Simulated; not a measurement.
SrMn2P2 under changes of volume

One of the cells (18.311 Å³/atom); the others are scaled copies at fixed shape and fractional positions:

```
Sr Mn P
1.0
     3.85173    0.00000    0.00000
    -1.92586    3.33569    0.00000
     0.00000    0.00000    7.12575
Sr Mn P
1 2 2
Direct
  0.00000 0.00000 0.00000
  0.33333 0.66667 0.61223
  0.66667 0.33333 0.38777
  0.33333 0.66667 0.29406
  0.66667 0.33333 0.70594
```

The cell is a database's computed one.

| Item | Value |
| --- | --- |
| Program | unnamed code |
| Functional | SVWN5 |
| Potentials or basis | built-in PAW |
| Cutoff | 420 eV (not typed: the program's choice for these potentials) |
| k mesh | 8 × 8 × 4 |
| Occupations | fermi-dirac, width 0.05 eV |
| Spin | collinear spin, ferromagnetic start |
| Starting moments | [0.0, 4.0, 4.0, 0.0, 0.0] μB |

```csv
volume (Å³/atom),energy over the lowest point (meV/atom),pressure (GPa),moment (μB per cell),largest force (eV/Å)
17.212,0.00,-3.5,3.18,0.394
17.578,10.40,-5.5,3.35,0.469
17.944,25.14,-7.3,3.50,0.545
18.311,43.77,-8.9,3.65,0.618
18.677,65.64,-10.2,3.82,0.676
19.043,?,?,?,?
19.409,116.80,-12.2,4.19,0.762
```

**Question.** What does the run at 19.043 Å³/atom give?

**Answer.** Energy over the lowest point 90.08 meV/atom; pressure -11.2 GPa; moment 4.01 μB per cell; largest force 0.720 eV/Å.

Worked out: A Birch-Murnaghan fit of order 3 (a polynomial in V^(-2/3)) to the other rows has its minimum at 16.72 Å³/atom, just outside them, with B0 = V·E''(V) = 130 GPa and B' = 6.2 at fixed shape and positions, which overstates the stiffness. It gives 90.08 meV/atom at 19.043 Å³/atom, against the run's 90.08, and -dE/dV = -11.2 GPa, against -11.2. A parabola through the other rows of the moment, of slope 0.492 μB per Å³/atom there, gives 4.00 μB, against the run's 4.01.

Energies are extrapolated to zero smearing.

Caveats: only a ferromagnetic start was run, and an antiferromagnetic order may lie lower in energy; the PAW data sets come from PBE, with cores solved anew for the run's functional, which leaves a small shift of forces and pressure.

Cost: 7 timed runs behind this (SVWN5 single point; inputs of 5 atoms) needed 12 to 15 s of wall time each (median 14 s), on 2 threads of Arm Neoverse V1. Launch command: `dft run input.yaml --threads 2 --pin off --max-ram 5120MiB --backend cpu --events-out ev --progress --plain --runs-dir out`. The hosts were shared, and the program was a development build.
